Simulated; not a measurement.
# La3In: properties at the relaxed cell

One table from this session's results is given with a row withheld; the runs are named, their logs left out.

The COD entry's cell or inner coordinates are ideal or old and differ from later refinements, so a difference from it is no clean test against experiment.

Method: DFT PBE, scalar-relativistic, plane waves, PAW.

1 further run of the same task is left out (set aside as unsound or not needed).

## The system as given

Symmetry: Pm-3m, No. 221, cubic system. Conventional cell: a = 5.077 Å, b = 5.077 Å, c = 5.077 Å, α = 90.00°, β = 90.00°, γ = 90.00°. La (site symmetry 4/mmm) is surrounded by 4 In at 3.59 Å and 8 La at 3.59 Å. Around In (site symmetry m-3m) lie 12 La at 3.59 Å.

Coordinates:

```xyz
4
Lattice="5.0770 0.0000 0.0000 0.0000 5.0770 0.0000 0.0000 0.0000 5.0770" Properties=species:S:1:pos:R:3 pbc="T T T"
La    0.0000    2.5385    2.5385
La    2.5385    0.0000    2.5385
La    2.5385    2.5385    0.0000
In    0.0000    0.0000    0.0000
```

It is the result of an earlier relaxation at this level (volume 32.72 Å³/atom; gap on the mesh: none (metal)).

Set-up of the first run:

input.yaml reads:

```yaml
crystal:
  lattice:
    - [5.0770406104, 0.0, 0.0]
    - [0.0, 5.0770406104, 0.0]
    - [0.0, 0.0, 5.0770406104]
  atoms:
    - { symbol: La, position: [0.0, 0.5, 0.5] }
    - { symbol: La, position: [0.5, 0.0, 0.5] }
    - { symbol: La, position: [0.5, 0.5, 0.0] }
    - { symbol: In, position: [0.0, 0.0, 0.0] }
basis:
  ecutwfc: 420
kpoints:
  mp_grid: { grid: [8, 8, 8] }
hamiltonian:
  xc: pbesol
scf:
  occupations: { method: gaussian, width: 0.1 }
output:
  forces: true
  stress: true
  eigenvalues: true
relax:
  adjacent_minimum: "off"
  f_tol: 0.005
  max_steps: 50
  cell: { stress_tol: 0.05 }
```

Started as:

```sh
dft run input.yaml --threads 2 --pin off --max-ram 5120MiB --backend cpu --events-out ev --progress --plain --runs-dir out
```

Steps of the session up to this table: The cell under PBEsol; The cell under PBE+D3(BJ); Relaxing with LDA; The cell under r2SCAN.

One table of the session follows, with a row left open; its other results are not shown here.

It belongs to the step «Relaxed cells side by side». 

```
functional  a (Å)  b (Å)  c (Å)  volume (Å³/atom)
       PBE  5.077  5.077  5.077             32.72
    PBEsol  4.967  4.967  4.967             30.64
PBE+D3(BJ)      ?      ?      ?                 ?
       LDA  4.905  4.905  4.905             29.50
    r2SCAN  5.077  5.077  5.077             32.72
```

Estimate the missing values for PBE+D3(BJ).

**Answer.** a (Å): 4.985; b (Å): 4.985; c (Å): 4.985; volume (Å³/atom): 30.96. In the column «a (Å)» it lies between PBEsol (4.967) and PBE (5.077).

Wall times with 4 atoms in the input, where recorded: PBEsol cell relaxation, 14 s; PBE+D3(BJ) cell relaxation, 15 s; r2SCAN cell relaxation, 15 s; LDA cell relaxation, 17 s. They ran on 2 threads of Intel Xeon Platinum 8488C (Sapphire Rapids). The times give a sense of scale, and aren't a controlled comparison. The hosts were shared, so the times are rough. The program was a development build.
